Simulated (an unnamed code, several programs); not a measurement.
AlGa3N4 (Pm) from a database of computed structures, relaxed with r2SCAN in the unnamed code (plane waves, PAW): the symmetry is Pm (No. 6, monoclinic); conventional cell a = 5.139 Å, b = 3.163 Å, c = 5.477 Å, β = 90.0°, 11.13 Å³ an atom. Al is surrounded by 4 N at 1.89–1.90 Å; Ga is surrounded by 4 N at 1.94–1.95 Å; Ga is surrounded by 4 N at 1.94–1.96 Å; Ga is surrounded by 4 N at 1.95–1.96 Å; N is surrounded by 1 Al at 1.89 Å and 3 Ga at 1.95 Å; N is surrounded by 2 Al at 1.90 Å and 2 Ga at 1.96 Å; N is surrounded by 4 Ga at 1.94–1.95 Å; N is surrounded by 1 Al at 1.90 Å and 3 Ga at 1.94 Å. The cell was then scaled with its shape and fractional coordinates held, which makes it stiffer than a relaxed compression. Calculated for a static, non-magnetic cell.

```tsv
V (Å³/atom)	E (meV/atom)
10.462	27.89
11.130	0.00
11.464	5.98
11.798	22.73
```

**Question.** Pass a cubic E = c₀ + c₁u + c₂u² + c₃u³, with u = V − 11.213 Å³, through these points.

**Answer.** c₀ = 0.38, c₁ = +9.142, c₂ = 54.621, c₃ = -8.4318 (meV and Å³).

**Question.** Where is the minimum, and what bulk modulus follows?

**Answer.** dE/du = 0 at u = -0.082, so V₀ = 11.13 Å³. B = V₀ d²E/dV² = 11.13 × (2c₂ + 6c₃u) = 11.13 × 113.396 = 1262 meV/Å³, and 1 meV/Å³ is 0.16022 GPa: 202 GPa. A third-order Birch-Murnaghan fit to all five points gives 11.13 Å³ and 201 GPa.

**Question.** Predict the energy and the pressure at the withheld volume, 10.796 Å³.

**Answer.** With u = -0.417: E ≈ 6.68 meV and P = −dE/dV ≈ +6.54 GPa. The run gives 6.59 meV and, from its stress, +6.51 GPa.

Run times: 5 of the runs behind this (r2SCAN single point; inputs of 8 atoms) took 15 to 20 s of wall time each (median 15 s), on 2 threads of Arm Neoverse V2. Launch command: `dft run input.yaml --threads 2 --pin off --max-ram 3686MiB --backend cpu --events-out ev --progress --plain --runs-dir out`. The hosts were shared with other jobs. The unnamed code was a development build.
